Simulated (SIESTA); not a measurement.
# NiPt under changes of volume

One of the cells (13.139 Å³/atom); the others are scaled copies at fixed shape and fractional positions:

```
Pt Ni
1.0
     2.70994    0.00000    0.00000
     0.00000    2.70994    0.00000
     0.00000    0.00000    3.57832
Pt Ni
1 1
Direct
  0.00000 0.00000 0.00000
  0.50000 0.50000 0.50000
```

The cell comes from a database or a generator and needn't be the stable form of this composition.

| Property | Result |
| --- | --- |
| Program | SIESTA 5.4.2 |
| Functional | LDA |
| Potentials or basis | PseudoDojo 0.4 standard (LDA files) |
| Basis | DZP (energy shift 0.003 Ry; two zetas on semicore shells) |
| Grid cutoff | 800 Ry |
| Energy shift | 0.003 Ry |
| k mesh | 8 × 8 × 6 |
| Occupations | fermi-dirac, width 0.05 eV |
| Spin | collinear spin, ferromagnetic start |
| Starting moments | [0.0, 1.0] μB |

```csv
volume (Å³/atom),energy over the lowest point (meV/atom),pressure (GPa),moment (μB per cell)
12.351,?,?,?
12.614,0.00,-0.6,1.01
12.876,5.29,-6.0,1.07
13.139,19.14,-10.9,1.10
13.402,40.47,-15.0,1.13
13.665,68.39,-18.8,1.15
13.928,102.03,-21.9,1.18
```

Problem. What does the run at 12.351 Å³/atom give?

Solution. Energy over the lowest point 4.17 meV/atom; pressure 5.3 GPa; moment 0.90 μB per cell.

Worked out: A Birch-Murnaghan fit of order 3 (a polynomial in V^(-2/3)) to the other rows has its minimum at 12.60 Å³/atom, just outside them, with B0 = V·E''(V) = 287 GPa and B' = 5.3 at fixed shape and positions, which overstates the stiffness. It gives 4.42 meV/atom at 12.351 Å³/atom, against the run's 4.17, and -dE/dV = 5.9 GPa, against 5.3. A parabola through the other rows of the moment, of slope 0.212 μB per Å³/atom there, extrapolates to 0.96 μB, against the run's 0.90.

Energies are extrapolated to zero smearing.

Caveats: short orbitals over semicore shells can move pressures by several GPa; the basis of atomic orbitals isn't converged, which shifts pressures, moduli and gaps.

Timing: 7 timed runs behind this (LDA single point; inputs of 2 atoms) took 73 to 91 s of wall time each (median 78 s), on one thread of Arm Neoverse V2. Launch command of the longest: `siesta NiPt.fdf > NiPt.out 2>&1`. The hosts were shared with other jobs.
